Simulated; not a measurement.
The system is HfPbO3.

```
Pb Hf O
1.0
     4.15548    0.00000    0.00000
     0.00000    4.15548    0.00000
     0.00000    0.00000    4.15548
Pb Hf O
1 1 3
Direct
  0.00000 0.00000 0.00000
  0.50000 0.50000 0.50000
  0.50000 0.50000 0.00000
  0.50000 0.00000 0.50000
  0.00000 0.50000 0.50000
```

The cell comes from a database or a generator and needn't be the stable form of this composition.

Base run:

| Quantity | Value |
| --- | --- |
| Program | unnamed code |
| Functional | r2SCAN |
| Potentials or basis | all-electron LAPW, scalar-relativistic |
| Cutoff | 397 eV (chosen from the basis error) |
| Basis error allowed | 0.002 eV/atom |
| k mesh | 7 × 7 × 7 |
| Occupations | fermi-dirac, width 0.05 eV |
| Spin | no spin polarisation |

Its results: band gap on the k mesh 3.17 eV, indirect (least direct gap 3.25 eV); pressure -2.9 GPa.

The run is repeated on the same cell with these changes: functional from r2SCAN to PBE. What comes out?

Band gap on the k mesh 2.70 eV, indirect (least direct gap 2.82 eV); pressure 1.3 GPa.

r2SCAN gives the wider gap, since meta-GGAs in the generalised Kohn-Sham scheme recover part of the derivative discontinuity.

Caveats: spin-orbit coupling is left out, which as a rule narrows the gap of such compounds by several tenths of an eV; the mesh misses the band edges, which the band path finds closer together.

Wall times with 5 atoms in the input: r2SCAN band structure, 24 s; PBE band structure, 27 s. They ran on 4 threads of AMD EPYC 7R13 (Zen 3). Launch command: `dft run input.yaml --threads 4 --pin off --max-ram 12288MiB --backend cpu --events-out ev --progress --plain --runs-dir out`. The times give a sense of scale, and aren't a controlled comparison. The hosts were shared with other jobs. The program was a development build.
